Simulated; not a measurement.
A relaxation computed with an electronic-structure code, from input to last step.

```yaml
crystal:
  lattice:
    - [3.9336315093, 0.0, 0.0]
    - [-1.9668157547, 3.4066248162, 0.0]
    - [0.0, 0.0, 6.8390322804]
  atoms:
    - { symbol: Li, position: [0.0, 0.0, 0.5] }
    - { symbol: Ti, position: [0.0, 0.0, 0.0], spin: 0.83 }
    - { symbol: Te, position: [0.3333333333, 0.6666666667, 0.2396085847] }
    - { symbol: Te, position: [0.6666666667, 0.3333333333, 0.7603914153] }
basis:
  ecutwfc: 420
kpoints:
  mp_grid: { grid: [12, 12, 6] }
hamiltonian:
  xc: pbe
scf:
  occupations: { method: gaussian, width: 0.1 }
output:
  forces: true
  stress: true
  eigenvalues: true
  populations: true
magnetization:
  spin_polarized: true
relax:
  adjacent_minimum: "off"
  f_tol: 0.01
  max_steps: 30
  cell: { stress_tol: 0.1, fix: [volume] }
```

```bash
dft run input.yaml --threads 1 --pin off --max-ram 2560MiB --backend cpu --events-out ev --progress --plain --runs-dir out
```

Computed with DFT PBE, scalar-relativistic, plane waves, PAW.

The volume is held at 0.97 times that of the relaxed cell.

Of 4 frames 3 are shown, positions in Å and forces in eV/Å; the SCF threshold varies from step to step. Steps run on the plane waves of an earlier cell, with a Pulay correction in the pressure. The basis is chosen afresh for the last frame, the zero of the energies, and at times for earlier ones too; energy and pressure step there, also at an unchanged geometry. The mark taken_back stands on steps that the optimiser undid.

```xyz
4
Lattice="3.9336 0.0000 0.0000 -1.9668 3.4066 0.0000 0.0000 0.0000 6.8390" Properties=species:S:1:pos:R:3:forces:R:3 pbc="T T T" step=1 free_energy_over_end_meV_per_atom=0.96 pressure_GPa=1.65
Li    0.0000    0.0000    3.4195    0.0000    0.0000    0.0000
Ti    0.0000    0.0000    0.0000    0.0000    0.0000    0.0000
Te    0.0000    2.2711    1.6387    0.0000    0.0000    0.1861
Te    1.9668    1.1355    5.2003    0.0000    0.0000   -0.1861
4
Lattice="3.9252 0.0000 0.0000 -1.9626 3.3993 0.0000 0.0000 0.0000 6.8685" Properties=species:S:1:pos:R:3:forces:R:3 pbc="T T T" step=2 free_energy_over_end_meV_per_atom=7.19 pressure_GPa=0.14 taken_back
Li    0.0000    0.0000    3.4342    0.0000    0.0000    0.0000
Ti    0.0000    0.0000    0.0000    0.0000    0.0000    0.0000
Te    0.0000    2.2662    1.7214    0.0000    0.0000   -0.4943
Te    1.9626    1.1331    5.1471    0.0000    0.0000    0.4943
4
Lattice="3.9327 0.0000 0.0000 -1.9663 3.4058 0.0000 0.0000 0.0000 6.8424" Properties=species:S:1:pos:R:3:forces:R:3 pbc="T T T" step=4 free_energy_over_end_meV_per_atom=0.00 pressure_GPa=1.20
Li    0.0000    0.0000    3.4212    0.0000    0.0000    0.0000
Ti    0.0000    0.0000    0.0000    0.0000    0.0000    0.0000
Te    0.0000    2.2705    1.6604    0.0000    0.0000   -0.0042
Te    1.9663    1.1353    5.1820    0.0000    0.0000    0.0042
```

Spin-orbit coupling is left out, which matters for the bands of heavy elements.

The PBE fixed-volume relaxation behind this (4 atoms in its input) took 2.5 min of wall time on one thread (processor not recorded). The program was a development build.
